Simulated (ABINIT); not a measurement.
Write the native input for ABINIT 10.8.3 (patched build) that does the following.

- Task: equation of state
- Functional: PBE
- Potentials or basis: JTH PAW PBE v2.0
- Cutoff: 272 eV
- k mesh: 9 × 9 × 4
- Occupations: fermi-dirac, width 0.05 eV
- Spin: no spin polarisation
- Fine-grid cutoff: 544.228 eV
- Exchange and correlation inside the PAW spheres: full angular mesh (pawxcdev 0, this build's default; the released program takes 1)

The system is TaSe2.

```xyz
3
Lattice="3.5098 0.0000 0.0000 -1.7549 3.0396 0.0000 0.0000 0.0000 6.5996" Properties=species:S:1:pos:R:3 pbc="T T T"
Ta    0.0000    0.0000    0.0000
Se    0.0000    2.0264    1.6275
Se    1.7549    1.0132    4.9721
```

The cell is a database's computed one.

These files were run (other wordings do the same):

run.abi

```
# Datasets: one volume each
ndtset 7
getwfk -1
scalecart1 3*0.9795861087
scalecart2 3*0.9864848297
scalecart3 3*0.9932883884
scalecart4 3*1.0000000000
scalecart5 3*1.0066227096
scalecart6 3*1.0131594038
scalecart7 3*1.0196128224

# Pseudopotentials
pp_dirpath "./"
pseudos "Ta.GGA_PBE-JTH.xml, Se.GGA_PBE-JTH.xml"

# Structure
acell 3.5098476785 3.5098476785 6.59959885 Angstrom
rprim
     1.0000000000     0.0000000000     0.0000000000
    -0.5000000000     0.8660254038     0.0000000000
     0.0000000000     0.0000000000     1.0000000000
ntypat 2
znucl 73 34
natom 3
typat 1 2 2
xred
     0.0000000000     0.0000000000     0.0000000000
     0.3333333333     0.6666666667     0.2466072700
     0.6666666667     0.3333333333     0.7533927300

# Plane-wave basis
ecut 10.0
pawecutdg 20.0

# k points
kptopt 1
ngkpt 9 9 4
nshiftk 1
shiftk 0.0 0.0 0.0

# Exchange and correlation
ixc 11

# Bands and occupations
nband 17
occopt 3
tsmear 0.05 eV

# SCF cycle
nstep 100
tolvrs 1.0e-9

# Output
iomode 3
prtwf 1
prtden 0
prteig 0
prtebands 0
```

Potentials or basis: JTH PAW PBE v2.0.

Command:

```bash
$ abinit run.abi > log 2>&1
```

It gave:

```json
{
 "Equilibrium volume": "23.77 Å³/atom",
 "Bulk modulus at fixed shape and positions": "101 GPa",
 "Pressure derivative of the bulk modulus": "3.7"
}
```

Caveat: the cutoff is too short for stress, so the log's stress isn't used; pressures at fixed basis lie under the slope of the energies; the cell was scaled at fixed shape and fractional positions, which overstates the stiffness of a crystal with free parameters, most of all of layers and chains; this functional lacks dispersion, which binds the layers, so the pressure and a relaxed spacing across them are unreliable.

Wall time 95 s on 1 thread of Arm Neoverse V2, with other jobs on the host, peak memory 0.14 GiB.
